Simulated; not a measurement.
# Mo5As4: a trial structure relaxed, part 2 of 2

Where does Mo5As4 go from the start given, structure listed in a database for this formula (I4/m, No. 87)?

DFT PBE, scalar-relativistic, plane waves, PAW. The steps go on from the part before.

## Step 3: The relaxation

input.yaml

```yaml
crystal:
  lattice:
    - [-4.8137588498, 4.8137588498, 1.6468269499]
    - [4.8137588498, -4.8137588498, 1.6468269499]
    - [4.8137588498, 4.8137588498, -1.6468269499]
  atoms:
    - { symbol: Mo, position: [0.62055808, 0.70148621, 0.32204429] }
    - { symbol: Mo, position: [0.70148621, 0.37944192, 0.08092814] }
    - { symbol: Mo, position: [0.29851379, 0.62055808, 0.91907186] }
    - { symbol: Mo, position: [0.37944192, 0.29851379, 0.67795571] }
    - { symbol: Mo, position: [0.0, 0.0, 0.0] }
    - { symbol: As, position: [0.71530942, 0.94255461, 0.65786403] }
    - { symbol: As, position: [0.94255461, 0.28469058, 0.2272452] }
    - { symbol: As, position: [0.05744539, 0.71530942, 0.7727548] }
    - { symbol: As, position: [0.28469058, 0.05744539, 0.34213597] }
basis:
  ecutwfc: 420
kpoints:
  mp_grid: { grid: [12, 12, 12] }
hamiltonian:
  xc: pbe
scf:
  occupations: { method: gaussian, width: 0.1 }
output:
  forces: true
  stress: true
  eigenvalues: true
relax:
  adjacent_minimum: "off"
  f_tol: 0.01
  max_steps: 80
  cell: { stress_tol: 0.05 }
```

Started as:

```
$ dft run input.yaml --threads 4 --pin off --max-ram 8192MiB --backend cpu --events-out ev --progress --plain --runs-dir out
```

The log of the run:

```text
Warning: RAYON_NUM_THREADS=4 ignored (pool sized by the plan → 4); use --threads N
basis.fft_grid_basis auto: the FFT boxes are laid along the combinations [[1, 1, 0], [0, 1, 0], [0, 0, 1]] of the cell's own vectors, 3.294, 7.004 and 7.004 Å long. The dense box has 24×48×48 points. Along the cell's own vectors, as sized, it would have 48×48×48, 2.00 times as many. Of the 8 symmetry operations that the crystal satisfies within crystal.symmetry.tolerance (time reversal apart; of a slab, those that keep its plane) the dense box along the cell's own vectors carries 8, and the one as laid loses 6 of those. basis.fft_grid_basis: typed keeps the cell's own vectors: state it where this run's energies or levels are differenced outside the engine with another run's, or held beside a run that keeps those vectors.
Engine: dft, x86_64-unknown-linux-gnu
Pseudopotentials: kind: paw
Pseudopotential: Mo, paw, valence charge 14, recommended cutoff 420 eV (normal), Mo.paw
Pseudopotential: As, paw, valence charge 15, recommended cutoff 420 eV (normal), As.paw
Functional definition: PBE
  parameter kappa = 0.804
  parameter beta = 0.06672455060314922
  exchange = pbe_x(kappa = kappa, mu = beta*pi^2/3)
  correlation = pbe_c(beta = beta)
Crystal: 9 atoms, lattice volume = 152.643 Å³
Basis set: ecut = 420 eV, 2993 PW (Γ), FFT grids on a1+a2, a2, a3, exchange–correlation on 48×96×96 points (8 copies of the dense FFT grid, shifted against one another)
Bands: 78, of which v1, the nominal top of the filled ones, is band 65 counted from 1 (64 counted from 0)
Symmetry: 8 space group operations
Space group: I4/m (ITA 87), of the structure as read, at distance tolerance 5.3e-5 Å
k-points: 242 of 1728
Non-local potential: Mo, projectors of the file, l = 0: 3, l = 1: 2, l = 2: 2, l = 3: 1
Non-local potential: As, projectors of the file, l = 0: 2, l = 1: 2, l = 2: 3, l = 3: 1
PAW form: soft (Blöchl's): semilocal exchange-correlation on the pseudo side does not see the compensation charge
PAW one-centre angular grid: Mo, 590 points (default); XC on 64 Gauss nodes
PAW one-centre angular grid: As, 590 points (default); XC on 64 Gauss nodes
Initial density: superposition of atomic densities (neutral atoms: chi_scale 0, normalization atom), corrected by the library's trained network
Initial wavefunctions: pseudopotential atomic-orbital guess
Functional: x = pbe(κ = 0.804, μ = 0.2195149727645171), c = pbe(β = 0.06672455060314922)
SCF iter   1: F=—  HF=-44207.205312 eV  |F-HF|=—  |Δ(HF+E_count)|=         —  Δρ=6.81e-3  dr2=6.10e-2  ethr=1.77e-3  ⟨swp⟩=5.8  Hψ=63970  notcnv=0
preconditioner: auto → LDOS  [metal: Δε(μ)=0.004 eV  Ē_g=6.390 eV  σ=0.100 eV  W_gap=0.02  n_scr=48 (ndim 8)  ℏωp=21.3 eV  f_vac=0.025  D(μ)=3.74/eV (n_scr^D=28)  β→1.0]
SCF iter   2: F=—  HF=-44207.204542 eV  |F-HF|=—  |Δ(HF+E_count)|=   7.70e-4  Δρ=3.08e-3  dr2=2.61e-2  ethr=4.69e-5  ⟨swp⟩=2.0  Hψ=30385  notcnv=0  defer=4
SCF iter   3: F=—  HF=-44207.199933 eV  |F-HF|=—  |Δ(HF+E_count)|=   4.61e-3  Δρ=5.76e-4  dr2=9.12e-4  ethr=2.01e-5  ⟨swp⟩=2.0  Hψ=23037  notcnv=0  defer=4
SCF iter   4: F=—  HF=-44207.199845 eV  |F-HF|=—  |Δ(HF+E_count)|=   8.84e-5  Δρ=1.75e-4  dr2=6.04e-5  ethr=7.01e-7  ⟨swp⟩=2.0  Hψ=26337  notcnv=0  defer=4
SCF iter   5: F=—  HF=-44207.199839 eV  |F-HF|=—  |Δ(HF+E_count)|=   5.98e-6  Δρ=3.59e-5  dr2=1.50e-6  ethr=4.64e-8  ⟨swp⟩=2.0  Hψ=26431  notcnv=0  defer=4
SCF iter   6: F=-44207.199839 eV  HF=-44207.199839 eV  |F-HF|=3.59e-9  |Δ(HF+E_count)|=   6.69e-8  Δρ=7.73e-6  dr2=6.77e-8  ethr=7.69e-11  ⟨swp⟩=7.4  Hψ=90169  notcnv=0
SCF 1 converged in 6 iterations: F = -44207.199839 eV  dr2 = 6.77e-8
relax step   1: F+E_penalty+E_count = -44207.19983865 eV  Δ(F+E_penalty+E_count) = +0.000e0 eV  max|allowed force component| = 1.794e-1 eV/Å  Δτ_max = 0.0000 Å  P = +2.106 GPa  Ω = 152.643 Å³  (6 SCF iters, dr2 threshold 1.00e-7 eV, accepted)
Crystal: 9 atoms, lattice volume = 155.075 Å³
Basis set: ecut = 420 eV, 3009 PW (Γ), FFT grids on a1+a2, a2, a3, exchange–correlation on 48×96×96 points (8 copies of the dense FFT grid, shifted against one another)
Initial density: handed on by an earlier stage of this run
Initial wavefunctions: those handed on with the density
iter 1 solved again at ethr=8.64e-6 eV; its pass at ethr=3.10e-3 eV (dr2=1.12e-2 eV) is discarded
SCF iter   1: F=—  HF=-44207.201328 eV  |F-HF|=—  |Δ(HF+E_count)|=         —  Δρ=2.30e-3  dr2=1.07e-2  ethr=8.64e-6  ⟨swp⟩=2.0  Hψ=91197  notcnv=0
preconditioner: auto → LDOS  [metal: Δε(μ)=0.007 eV  Ē_g=6.270 eV  σ=0.100 eV  W_gap=0.04  n_scr=48 (ndim 8)  ℏωp=21.1 eV  f_vac=0.024  D(μ)=4.00/eV (n_scr^D=28)  β→1.0]
SCF iter   2: F=—  HF=-44207.200948 eV  |F-HF|=—  |Δ(HF+E_count)|=   3.80e-4  Δρ=1.17e-3  dr2=6.18e-3  ethr=8.26e-6  ⟨swp⟩=3.0  Hψ=36782  notcnv=0
SCF iter   3: F=—  HF=-44207.199914 eV  |F-HF|=—  |Δ(HF+E_count)|=   1.03e-3  Δρ=2.78e-4  dr2=4.78e-4  ethr=4.75e-6  ⟨swp⟩=2.0  Hψ=24574  notcnv=0
SCF iter   4: F=—  HF=-44207.199837 eV  |F-HF|=—  |Δ(HF+E_count)|=   7.68e-5  Δρ=7.16e-5  dr2=9.13e-6  ethr=3.67e-7  ⟨swp⟩=2.0  Hψ=24050  notcnv=0
SCF iter   5: F=-44207.199835 eV  HF=-44207.199835 eV  |F-HF|=2.07e-7  |Δ(HF+E_count)|=   1.46e-6  Δρ=1.67e-5  dr2=4.14e-7  ethr=6.92e-10  ⟨swp⟩=7.0  Hψ=82117  notcnv=0
SCF 2 converged in 5 iterations: F = -44207.199835 eV  dr2 = 4.14e-7
relax step   2: F+E_penalty+E_count = -44207.19983508 eV  Δ(F+E_penalty+E_count) = +3.571e-6 eV  max|allowed force component| = 1.605e-1 eV/Å  Δτ_max = 0.0184 Å  P = -1.780 GPa  Ω = 155.075 Å³  energy of the carried Pulay correction = -5.431e-4 eV  (5 SCF iters, dr2 threshold 9.00e-7 eV, accepted)
Crystal: 9 atoms, lattice volume = 154.051 Å³
Basis set: ecut = 420 eV, 3025 PW (Γ), FFT grids on a1+a2, a2, a3, exchange–correlation on 48×96×96 points (8 copies of the dense FFT grid, shifted against one another)
iter 1 solved again at ethr=4.35e-6 eV; its pass at ethr=3.10e-3 eV (dr2=5.66e-3 eV) is discarded
SCF iter   1: F=—  HF=-44207.215808 eV  |F-HF|=—  |Δ(HF+E_count)|=         —  Δρ=1.54e-3  dr2=5.71e-3  ethr=4.35e-6  ⟨swp⟩=2.0  Hψ=89465  notcnv=0
preconditioner: auto → LDOS  [metal: Δε(μ)=0.008 eV  Ē_g=6.325 eV  σ=0.100 eV  W_gap=0.04  n_scr=48 (ndim 8)  ℏωp=21.2 eV  f_vac=0.024  D(μ)=3.92/eV (n_scr^D=28)  β→1.0]
SCF iter   2: F=—  HF=-44207.215541 eV  |F-HF|=—  |Δ(HF+E_count)|=   2.66e-4  Δρ=7.85e-4  dr2=3.25e-3  ethr=4.35e-6  ⟨swp⟩=2.0  Hψ=24973  notcnv=0
SCF iter   3: F=—  HF=-44207.215155 eV  |F-HF|=—  |Δ(HF+E_count)|=   3.86e-4  Δρ=1.85e-4  dr2=2.19e-4  ethr=2.50e-6  ⟨swp⟩=2.0  Hψ=24067  notcnv=0
SCF iter   4: F=—  HF=-44207.215129 eV  |F-HF|=—  |Δ(HF+E_count)|=   2.59e-5  Δρ=5.08e-5  dr2=5.54e-6  ethr=1.69e-7  ⟨swp⟩=2.0  Hψ=24193  notcnv=0
SCF iter   5: F=-44207.215128 eV  HF=-44207.215128 eV  |F-HF|=1.10e-7  |Δ(HF+E_count)|=   8.49e-7  Δρ=1.18e-5  dr2=1.83e-7  ethr=6.92e-10  ⟨swp⟩=5.1  Hψ=72716  notcnv=0
SCF 3 converged in 5 iterations: F = -44207.215128 eV  dr2 = 1.83e-7
relax step   3: F+E_penalty+E_count = -44207.21512805 eV  Δ(F+E_penalty+E_count) = -1.529e-2 eV  max|allowed force component| = 1.408e-2 eV/Å  Δτ_max = 0.0091 Å  P = -0.074 GPa  Ω = 154.051 Å³  energy of the carried Pulay correction = -3.154e-4 eV  (5 SCF iters, dr2 threshold 9.00e-7 eV, accepted)
Crystal: 9 atoms, lattice volume = 153.969 Å³
iter 1 solved again at ethr=2.29e-8 eV; its pass at ethr=3.10e-3 eV (dr2=2.98e-5 eV) is discarded
SCF iter   1: F=—  HF=-44207.215191 eV  |F-HF|=—  |Δ(HF+E_count)|=         —  Δρ=8.46e-5  dr2=3.03e-5  ethr=2.29e-8  ⟨swp⟩=2.4  Hψ=74913  notcnv=0
preconditioner: auto → LDOS  [metal: Δε(μ)=0.009 eV  Ē_g=6.327 eV  σ=0.100 eV  W_gap=0.05  n_scr=48 (ndim 8)  ℏωp=21.2 eV  f_vac=0.024  D(μ)=3.90/eV (n_scr^D=28)  β→1.0]
SCF iter   2: F=—  HF=-44207.215203 eV  |F-HF|=—  |Δ(HF+E_count)|=   1.23e-5  Δρ=6.84e-5  dr2=3.88e-5  ethr=2.29e-8  ⟨swp⟩=2.2  Hψ=27332  notcnv=0
SCF iter   3: F=—  HF=-44207.215191 eV  |F-HF|=—  |Δ(HF+E_count)|=   1.20e-5  Δρ=1.65e-5  dr2=1.32e-6  ethr=2.29e-8  ⟨swp⟩=2.0  Hψ=24030  notcnv=0
SCF iter   4: F=—  HF=-44207.215190 eV  |F-HF|=—  |Δ(HF+E_count)|=   4.28e-7  Δρ=3.94e-6  dr2=3.42e-8  ethr=1.02e-9  ⟨swp⟩=2.0  Hψ=26645  notcnv=0
SCF iter   5: F=-44207.215190 eV  HF=-44207.215190 eV  |F-HF|=2.40e-10  |Δ(HF+E_count)|=   1.11e-8  Δρ=6.30e-7  dr2=5.61e-10  ethr=2.20e-11  ⟨swp⟩=4.0  Hψ=57239  notcnv=0
SCF 4 converged in 5 iterations: F = -44207.215190 eV  dr2 = 5.61e-10
relax step   4: F+E_penalty+E_count = -44207.21519048 eV  Δ(F+E_penalty+E_count) = -6.243e-5 eV  max|allowed force component| = 3.360e-3 eV/Å  Δτ_max = 0.0006 Å  P = +0.025 GPa  Ω = 153.969 Å³  energy of the carried Pulay correction = -2.973e-4 eV  (5 SCF iters, dr2 threshold 2.86e-8 eV, accepted)
Initial wavefunctions: pseudopotential atomic-orbital guess (no wavefunctions were taken with the density)
iter 1 solved again at ethr=8.86e-8 eV; its pass at ethr=3.10e-3 eV (dr2=1.15e-4 eV) is discarded
SCF iter   1: F=—  HF=-44207.215430 eV  |F-HF|=—  |Δ(HF+E_count)|=         —  Δρ=7.04e-5  dr2=2.08e-7  ethr=8.86e-8  ⟨swp⟩=4.0  Hψ=113643  notcnv=0
SCF iter   2: F=—  HF=-44207.215481 eV  |F-HF|=—  |Δ(HF+E_count)|=   5.08e-5  Δρ=2.93e-6  dr2=8.22e-9  ethr=1.60e-10  ⟨swp⟩=2.0  Hψ=34675  notcnv=0
SCF iter   3: F=—  HF=-44207.215481 eV  |F-HF|=—  |Δ(HF+E_count)|=   2.67e-8  Δρ=1.82e-6  dr2=5.96e-9  ethr=6.32e-12  ⟨swp⟩=2.1  Hψ=34749  notcnv=0
SCF iter   4: F=—  HF=-44207.215481 eV  |F-HF|=—  |Δ(HF+E_count)|=   8.20e-9  Δρ=5.43e-7  dr2=3.92e-10  ethr=4.58e-12  ⟨swp⟩=2.0  Hψ=33435  notcnv=0
SCF iter   5: F=-44207.215481 eV  HF=-44207.215481 eV  |F-HF|=3.64e-11  |Δ(HF+E_count)|=  2.69e-10  Δρ=1.33e-7  dr2=1.44e-11  ethr=1.00e-12  ⟨swp⟩=5.1  Hψ=70765  notcnv=0
SCF 5 converged in 5 iterations: F = -44207.215481 eV  dr2 = 1.44e-11
relax step   5: F+E_penalty+E_count = -44207.21548070 eV  Δ(F+E_penalty+E_count) = -2.902e-4 eV  max|allowed force component| = 3.366e-3 eV/Å  Δτ_max = 0.0000 Å  P = +0.024 GPa  Ω = 153.969 Å³  stress off target by 3.75e-2 GPa  SCF on the basis re-selected at this cell (its energy is not comparable with the rows above)  (5 SCF iters)
basis re-selected at this cell: Δ(F+E_penalty+E_count) = -2.902e-4 eV, ΔP = -0.000 GPa vs the last step (what re-selecting the basis moved, of the pressure what is left beyond the Pulay correction that the steps carried, after the strain that the cell walked since its last selection, with what the two solves' SCF thresholds leave and, on support functions, any second-order correction that the steps lacked; it is no measure of the basis error at this ecutwfc). This SCF's stress stands 3.75e-2 GPa from its target on what of the cell is left free (relax.cell.stress_tol is 5.00e-2 GPa) and its largest allowed force component is 3.37e-3 eV/Å (relax.f_tol is 1.00e-2 eV/Å): within both
SCF converged after 5 iterations
Free energy (F): -44207.215481 eV
Harris-Foulkes:  -44207.215481 eV  (|F-HF|=3.64e-11)
Internal energy: -44207.195979 eV  (E = F + TS)
E sigma→0 (E₀):  -44207.205730 eV
Entropy (-TS):   -0.019502 eV (-2.167 meV/atom)
Fermi energy:    16.898292 eV
--- Per-component energies (eV) ---
  E_band       = -1140.294796
  E_kinetic    = 2625.594722
  E_local      = -10974.181535  (includes V_loc(G=0)·N_el)
  E_nonlocal   = -1963.506148
  E_hartree    = 5218.290846
  E_xc         = -1237.617638
  E_vxc        = -1466.944708  (∫ρ·V_xc dr)
  E_paw        = -23351.460367  (= ΣΔE_a)
  E_vpaw       = 202.160659  (= ΣTr[D̂ρ^β])
  E_aug_tail   = 0.000234  (compensation charges beyond the density's cutoff)
  E_ewald      = -14524.316093
  E_smearing   = -0.019502  (= −TS)
  E_closure    = -0.000000  (closes the sum)
  Σ components = -44207.215481   (vs F -44207.215481, Δ=0.00e0)
--- Forces (eV/Å), atoms counted from 1 ---
  atom   1  Mo    -0.00244082     0.00328308     0.00000000
  atom   2  Mo    -0.00328308    -0.00244082     0.00000000
  atom   3  Mo     0.00328308     0.00244082     0.00000000
  atom   4  Mo     0.00244082    -0.00328308     0.00000000
  atom   5  Mo     0.00000000     0.00000000     0.00000000
  atom   6  As    -0.00336637     0.00116346     0.00000000
  atom   7  As    -0.00116346    -0.00336637     0.00000000
  atom   8  As     0.00116346     0.00336637     0.00000000
  atom   9  As     0.00336637    -0.00116346    -0.00000000
  max |Σ_I F_I| component: 3.73e-18 eV/Å
--- Stress (GPa, compression-positive) ---
        0.017664       0.000000       0.000000
       -0.000000       0.017664       0.000000
        0.000000      -0.000000       0.037487
  P = ⅓ Tr σ = 0.0243 GPa (0.243 kbar)
--- Band table (eV; the first three rows and the last of 242) ---
  k-point 0: bands = ["-44.4723", "-44.2452", "-44.2322", "-44.2322", "-44.2290", "-19.1150", "-19.1053", "-19.1053", "-19.1041", "-19.0992", "-19.0917", "-19.0917", "-19.0864", "-19.0691", "-19.0691", "-19.0636", "-19.0596", "-19.0499", "-19.0499", "-19.0450", "-19.0450", "-19.0439", "-19.0307", "-19.0253", "-19.0253", "-18.7819", "-18.7819", "-18.5178", "-18.4737", "-18.4489", "-18.3213", "-18.3213", "-18.3190", "-18.3190", "-18.2777", "-18.2661", "-18.2496", "-18.1222", "-18.0625", "-18.0625", "3.5837", "4.9945", "4.9945", "5.6691", "10.2447", "10.8007", "11.2652", "11.2652", "12.2436", "13.0763", "13.6290", "13.6290", "13.7269", "14.0017", "14.0017", "14.2240", "14.6587", "14.6587", "14.8596", "15.0345", "15.3209", "15.3209", "15.8086", "15.9259", "16.7768", "16.8359", "17.1750", "17.7236", "18.3590", "18.3640", "18.5313", "18.5313", "19.0270", "19.0270", "19.7644", "19.7644", "19.8314", "19.8457"]
  k-point 1: bands = ["-44.4723", "-44.2457", "-44.2345", "-44.2322", "-44.2262", "-19.1156", "-19.1063", "-19.1053", "-19.1037", "-19.0992", "-19.0920", "-19.0915", "-19.0863", "-19.0705", "-19.0687", "-19.0625", "-19.0590", "-19.0510", "-19.0507", "-19.0451", "-19.0440", "-19.0428", "-19.0307", "-19.0253", "-19.0252", "-18.7835", "-18.7813", "-18.5191", "-18.4714", "-18.4469", "-18.3231", "-18.3215", "-18.3191", "-18.3189", "-18.2713", "-18.2660", "-18.2518", "-18.1233", "-18.0653", "-18.0625", "3.6023", "4.9601", "5.0051", "5.6596", "10.2677", "10.7853", "11.2427", "11.3282", "12.2562", "13.0463", "13.5869", "13.6824", "13.7112", "13.9929", "14.0364", "14.2167", "14.5704", "14.6396", "14.9057", "15.0955", "15.2729", "15.3413", "15.8642", "15.9476", "16.7532", "16.8307", "17.1632", "17.6519", "18.2871", "18.3361", "18.5215", "18.5478", "18.9636", "19.0091", "19.7910", "19.8001", "19.8694", "19.9039"]
  k-point 2: bands = ["-44.4720", "-44.2472", "-44.2370", "-44.2322", "-44.2224", "-19.1177", "-19.1078", "-19.1053", "-19.1037", "-19.0993", "-19.0928", "-19.0910", "-19.0862", "-19.0726", "-19.0676", "-19.0612", "-19.0569", "-19.0530", "-19.0523", "-19.0452", "-19.0421", "-19.0405", "-19.0309", "-19.0255", "-19.0251", "-18.7878", "-18.7796", "-18.5224", "-18.4678", "-18.4384", "-18.3309", "-18.3222", "-18.3192", "-18.3122", "-18.2660", "-18.2617", "-18.2536", "-18.1263", "-18.0735", "-18.0625", "3.6575", "4.8637", "5.0363", "5.6301", "10.3237", "10.7755", "11.1833", "11.4798", "12.2919", "12.9780", "13.4833", "13.6842", "13.8114", "13.9668", "14.1163", "14.1921", "14.4009", "14.6000", "14.9693", "15.1781", "15.2236", "15.4030", "15.9800", "16.0127", "16.6896", "16.8092", "17.1437", "17.4537", "18.1243", "18.2746", "18.5234", "18.5961", "18.7745", "18.9457", "19.8851", "19.9026", "19.9287", "19.9814"]
  k-point 241: bands = ["-44.4696", "-44.2539", "-44.2539", "-44.2237", "-44.2096", "-19.1302", "-19.1302", "-19.1019", "-19.1007", "-19.0973", "-19.0939", "-19.0916", "-19.0916", "-19.0692", "-19.0692", "-19.0659", "-19.0527", "-19.0449", "-19.0449", "-19.0427", "-19.0427", "-19.0337", "-19.0310", "-19.0286", "-19.0226", "-18.7960", "-18.7960", "-18.5523", "-18.4142", "-18.3698", "-18.3538", "-18.3538", "-18.2886", "-18.2747", "-18.2747", "-18.2258", "-18.2110", "-18.1619", "-18.1219", "-18.1219", "4.6262", "4.6262", "4.7038", "4.8333", "10.8180", "10.8271", "11.6722", "12.1258", "12.1258", "12.5916", "13.3898", "13.3898", "13.8554", "13.9161", "13.9161", "14.1942", "14.4964", "14.7210", "14.7210", "15.6213", "15.6844", "15.9064", "15.9064", "16.2893", "16.4473", "16.4473", "16.7805", "16.9464", "17.3973", "17.5026", "17.7261", "18.3618", "18.6753", "18.6753", "19.0984", "19.4691", "19.4691", "21.3681"]
--- Relaxed structure (4 steps of the walk, 4 accepted, 1 SCFs on fresh bases) ---
  F+E_penalty+E_count = -44207.21548070 eV   max|allowed force component| = 3.366e-3 eV/Å   (the final SCF, on the basis selected at the relaxed cell)
  cell:  # Å, volume = 153.9695 Å³
    - [-4.836182466477104, 4.836182466477104, 1.645770600482464]
    - [4.836182466477104, -4.836182466477104, 1.645770600482464]
    - [4.836182466477104, 4.836182466477104, -1.645770600482464]
  atoms:
    - { symbol: Mo, position: [0.6209095297545936, 0.7010591642066388, 0.32196869396123273] }
    - { symbol: Mo, position: [0.7010591642066389, 0.3790904702454062, 0.08014963445204536] }
    - { symbol: Mo, position: [0.29894083579336095, 0.6209095297545936, 0.9198503655479546] }
    - { symbol: Mo, position: [0.3790904702454063, 0.298940835793361, 0.6780313060387673] }
    - { symbol: Mo, position: [-2.0646069370225433e-20, -4.004086180892135e-20, -6.068693117914671e-20] }
    - { symbol: As, position: [0.7143644873775337, 0.9427614888699143, 0.657125976247448] }
    - { symbol: As, position: [0.9427614888699142, 0.28563551262246634, 0.22839700149238065] }
    - { symbol: As, position: [0.057238511130085865, 0.7143644873775337, 0.7716029985076194] }
    - { symbol: As, position: [0.28563551262246634, 0.057238511130085795, 0.34287402375255216] }
```

It took 7.9 min on 4 threads of Intel Xeon at 2.50GHz (Skylake/Cascade Lake), shared host; peak memory 2.1 GiB.

Relaxation path:

```csv
step,energy from step 1 (eV/cell),largest force component (eV/Å),pressure (GPa),volume (Å³)
1,0.0000,0.1794,2.11,152.64
2,0.0000,0.1605,-1.78,155.08
3,-0.0153,0.0141,-0.07,154.05
4,-0.0154,0.0034,0.02,153.97
5,-0.0156,0.0034,0.02,153.97
```

Step 1 is the start. Step 5 repeats the geometry before it on a plane-wave basis chosen anew for that cell, so its energy need not be comparable with the rows above.

Lengths and angles in the start's conventional setting:

|  | before | after | change |
| --- | --- | --- | --- |
| a (Å) | 9.628 | 9.672 | +0.5 % |
| b (Å) | 9.628 | 9.672 | +0.5 % |
| c (Å) | 3.294 | 3.292 | -0.1 % |
| volume (Å³/atom) | 16.96 | 17.11 | +0.9 % |
| shortest distance (Å) | 2.494 | 2.507 | +0.5 % |
| space group (0.01 Å) | I4/m | I4/m | same |

The run keeps the 8 symmetry operations of the start, so it could not have lowered the symmetry.

## Step 4: Results

What follows sums up all 2 parts. Changes of volume or cell count from the first structure of part 1.

Formation energies count from the elements, computed with the same settings in runs not shown here.

```
                          quantity                                                                      value
               cell (conventional)  a = 9.672 Å, b = 9.672 Å, c = 3.292 Å, α = 90.00°, β = 90.00°, γ = 90.00°
                       space group                                                              I4/m (No. 87)
                            volume                                                              17.11 Å³/atom
                   gap on the mesh                                                               none (metal)
formation energy from the elements                                                             -0.283 eV/atom
```

In words: The space group stayed I4/m, and from the first guess the volume went from 16.96 to 17.11 Å³/atom. With -0.28 eV/atom it lies under the elements, which doesn't yet make it stable against other compounds of them.
